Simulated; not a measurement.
Input and command of a calculation (plane waves; scalar-relativistic PAW potentials unless the input names others):

```yaml
crystal:
  lattice:
    - [2.8394270044, 0.0, 0.0]
    - [0.0, 2.8394270044, 0.0]
    - [0.0, 0.0, 25.0233342686]
  atoms:
    - { symbol: Al, position: [0.5, 0.5, 0.3396829498] }
    - { symbol: Al, position: [0.0, 0.0, 0.4199191833] }
    - { symbol: Al, position: [0.5, 0.5, 0.5033149069] }
    - { symbol: Al, position: [0.0, 0.0, 0.579048922] }
    - { symbol: H, position: [0.0, 0.0, 0.6428769332] }
basis:
  ecutwfc: "51.4 Ry"
kpoints:
  mp_grid: { grid: [10, 10, 1] }
hamiltonian:
  xc: pbesol
scf:
  occupations: { method: gaussian, width: 0.1 }
output:
  forces: true
  eigenvalues: true
efield:
  axis: 3
  dipole_correction: true
  ramp_width: 0.04
```

```bash
dft run input.yaml --threads 1 --pin off --max-ram 2560MiB --backend cpu --events-out ev --progress --plain --runs-dir out
```

Abridged log:
```
Pseudopotentials: kind: paw
Pseudopotential: Al, paw, valence charge 3, recommended cutoff 420 eV (normal)
Pseudopotential: H, paw, valence charge 1, recommended cutoff 420 eV (normal)
Functional definition: PBEsol
Crystal: 5 atoms, lattice volume = 201.747 Å³
Basis set: ecut = 699.33262652 eV, 8467 PW (Γ), exchange–correlation on 50×50×432 points (8 copies of the dense FFT grid, shifted against one another)
Bands: 12, of which v1, the nominal top of the filled ones, is band 7 counted from 1 (6 counted from 0)
Symmetry: 8 space group operations
Space group: P4mm (ITA 99), of the structure as read, at distance tolerance 5.9e-5 Å
k-points: 21 of 100
Initial density: superposition of atomic densities (neutral atoms: chi_scale 0, normalization atom), corrected by the library's trained network
Initial wavefunctions: pseudopotential atomic-orbital guess
Functional: x = pbesol(κ = 0.804, μ = 0.12345679), c = pbesol(β = 0.046)
SCF iter   1: F=—  HF=-2112.531663 eV  |F-HF|=—  |Δ(HF+E_count)|=         —  Δρ=5.05e-3  dr2=1.30e0  ethr=1.77e-3  p=-0.093 e·Å  D=-8.38e-2 V/Å  ΔV_dip=2.10 eV  dr2_dipole=5.77e-1  V_vac-E_F(+/−)=6.04/3.95 eV  ⟨swp⟩=8.4  Hψ=2224  notcnv=0
efield: sawtooth ramp at fractional position 0.9713 (placed from the atoms, in the widest stretch of the axis that holds none; the zero of the levels goes with the place), width 0.0400; the density the first Hamiltonian is built on has a dipole p = -0.093 e·Å; the dipole correction subtracts the counter field D = -8.38e-2 V/Å, which shifts the + side's vacuum level by +2.10 eV against the − side's; the planar-averaged density in the ramp window peaks in size at 7.0e-6 e/Å³
SCF iter   2: F=—  HF=-2112.565267 eV  |F-HF|=—  |Δ(HF+E_count)|=   3.36e-2  Δρ=6.65e-3  dr2=1.30e0  ethr=1.77e-3  p=0.018 e·Å  D=1.64e-2 V/Å  ΔV_dip=-0.41 eV  dr2_dipole=6.71e-1  V_vac-E_F(+/−)=4.11/4.52 eV  ⟨swp⟩=3.2  Hψ=636  notcnv=0  defer=16
SCF iter   3: F=—  HF=-2112.468423 eV  |F-HF|=—  |Δ(HF+E_count)|=   9.68e-2  Δρ=1.88e-3  dr2=7.28e-2  ethr=1.77e-3  p=-0.033 e·Å  D=-2.94e-2 V/Å  ΔV_dip=0.74 eV  dr2_dipole=3.84e-2  V_vac-E_F(+/−)=5.04/4.30 eV  ⟨swp⟩=2.5  Hψ=371  notcnv=0  defer=15
SCF iter   4: F=—  HF=-2112.461612 eV  |F-HF|=—  |Δ(HF+E_count)|=   6.81e-3  Δρ=2.97e-4  dr2=2.20e-4  ethr=5.60e-4  p=-0.052 e·Å  D=-4.71e-2 V/Å  ΔV_dip=1.18 eV  dr2_dipole=2.03e-5  V_vac-E_F(+/−)=5.37/4.19 eV  ⟨swp⟩=1.5  Hψ=417  notcnv=0  defer=13
SCF iter   5: F=—  HF=-2112.461591 eV  |F-HF|=—  |Δ(HF+E_count)|=   2.09e-5  Δρ=6.98e-5  dr2=4.67e-5  ethr=1.69e-6  p=-0.051 e·Å  D=-4.62e-2 V/Å  ΔV_dip=1.15 eV  dr2_dipole=1.57e-5  V_vac-E_F(+/−)=5.36/4.20 eV  ⟨swp⟩=2.9  Hψ=442  notcnv=0  defer=13
SCF iter   6: F=—  HF=-2112.461564 eV  |F-HF|=—  |Δ(HF+E_count)|=   2.66e-5  Δρ=3.74e-5  dr2=1.31e-5  ethr=3.59e-7  p=-0.052 e·Å  D=-4.63e-2 V/Å  ΔV_dip=1.16 eV  dr2_dipole=6.75e-8  V_vac-E_F(+/−)=5.36/4.20 eV  ⟨swp⟩=2.3  Hψ=346  notcnv=0  defer=13
SCF iter   7: F=—  HF=-2112.461563 eV  |F-HF|=—  |Δ(HF+E_count)|=   1.59e-6  Δρ=7.63e-6  dr2=1.93e-7  ethr=1.01e-7  p=-0.052 e·Å  D=-4.64e-2 V/Å  ΔV_dip=1.16 eV  dr2_dipole=2.61e-8  V_vac-E_F(+/−)=5.36/4.20 eV  ⟨swp⟩=1.8  Hψ=295  notcnv=0  defer=13
SCF iter   8: F=-2112.461563 eV  HF=-2112.461563 eV  |F-HF|=7.57e-9  |Δ(HF+E_count)|=   4.61e-8  Δρ=1.51e-6  dr2=7.83e-9  ethr=7.69e-10  p=-0.052 e·Å  D=-4.64e-2 V/Å  ΔV_dip=1.16 eV  dr2_dipole=1.75e-10  V_vac-E_F(+/−)=5.36/4.20 eV  ⟨swp⟩=15.0  Hψ=1831  notcnv=0
SCF 1 converged in 8 iterations: F = -2112.461563 eV  dr2 = 7.83e-9
SCF converged after 8 iterations
Free energy (F): -2112.461563 eV
Harris-Foulkes:  -2112.461563 eV  (|F-HF|=7.57e-9)
Internal energy: -2112.454083 eV  (E = F + TS)
E sigma→0 (E₀):  -2112.457823 eV
Entropy (-TS):   -0.007479 eV (-1.496 meV/atom)
Fermi energy:    -0.550128 eV
Dipole field:    D = -0.046354 V/Å  (p = -0.051682 e·Å, saw-weighted, corrected)
Work function:   Φ+ = 5.3605 eV   Φ− = 4.2006 eV
Levels:          The Fermi level and band energies are counted from a zero that moves with the ramp; work functions are not
--- Forces (eV/Å), atoms counted from 1 ---
  atom   1  Al     0.00000000     0.00000000    -0.00757729
  atom   2  Al     0.00000000     0.00000000     0.00990847
  atom   3  Al     0.00000000     0.00000000     0.00858634
  atom   4  Al     0.00000000     0.00000000    -0.00915089
  atom   5  H      0.00000000     0.00000000    -0.00177140
```

Apart from outputs, empty bands and the relaxation, which only the reference makes, the input differs from a reference run on usual settings in basis.ecutwfc: 420 → "51.4 Ry". The reference, at the same geometry, ended its own course with largest force 0.010 eV/Å, no gap on the mesh. This run converged in 8 SCF iterations with an energy at zero smearing 0.67 meV/atom below the reference's, largest force 0.010 eV/Å, no gap on the mesh.

The run took 18 s on 1 thread of AMD EPYC 7R43 64-Core Processor (Zen 3), on a shared host, peak memory 0.51 GiB.